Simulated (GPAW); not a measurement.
## LiPb in GPAW: convergence with plane-wave cutoff (eV)

Input of the first run (plane-wave cutoff (eV) 300); the others differ in this setting and in those tied to it:

The input run.py:

```python
from ase.dft.bandgap import bandgap
from ase.io import read, write
from ase.units import GPa
from gpaw import GPAW, PW, setup_paths

setup_paths.insert(0, '.')

atoms = read('LiPb.xyz')

calc = GPAW(mode=PW(300),
            xc='PBE',
            kpts={'size': (8, 8, 8), 'gamma': True},
            occupations={'name': 'fermi-dirac', 'width': 0.05},
            setups={'Li': 'jth', 'Pb': 'jth'},
            nbands=-9,
            convergence={'density': 1e-05, 'energy': 1e-05},
            maxiter=100,
            txt='gpaw.txt')
atoms.calc = calc
energy = atoms.get_potential_energy()
forces = atoms.get_forces()
stress = atoms.get_stress()
calc.write('gs.gpw')
write('result.traj', atoms)
print(f'Energy: {energy:.6f} eV')
print('Forces (eV/A):')
print(forces.round(4))
print('Stress (GPa):', (stress / GPa).round(3))
print('Fermi level:', round(calc.get_fermi_level(), 4), 'eV')
print(f'Gap: {bandgap(calc)[0]:.4f} eV, direct: {bandgap(calc, direct=True)[0]:.4f} eV')
```

LiPb.xyz

```xyz
2
Lattice="3.5220000000 0.0000000000 0.0000000000 0.0000000000 3.5220000000 0.0000000000 0.0000000000 0.0000000000 3.5220000000" Properties=species:S:1:pos:R:3 pbc="T T T"
Pb     0.0000000000      0.0000000000      0.0000000000
Li     1.7610000000      1.7610000000      1.7610000000
```

Potentials or basis: JTH PAW 2.0, PBE, pw.

Command:

```console
$ OMP_NUM_THREADS=1 python run.py
```

Hardware: 1 thread of Arm Neoverse V2, on a shared host.

```
plane-wave cutoff (eV)  energy less the tightest run, at zero smearing (meV/atom)  pressure (GPa)  SCF cycles  CPU time (s)  peak memory (GiB)
                   300                                                     202.22           -5.04          10           6.3               0.13
                   350                                                     110.78            1.14          10           6.5               0.14
                   400                                                     103.83            1.07          10            11               0.14
                   500                                                      44.72            0.38          10           9.7               0.15
                   600                                                      22.35            1.43          10            11               0.16
                   700                                                      13.20            1.23          10            18               0.17
                   800                                                       4.75            1.49          10            19               0.18
                  1000                                                       2.52            1.53          10            27                0.2
                  1200                                                       0.00            1.62          10            36               0.24
```

Against the tightest run, the pressure stays within 0.1 GPa from 1000 on. Not settled before the last step: the energy (to 1 meV/atom). The tightest run that finished is the yardstick and may itself not be fully converged.

Caveat, for the tightest run too: the program truncates these outside data sets. Spin-orbit coupling is left out, which matters for the levels of Pb.
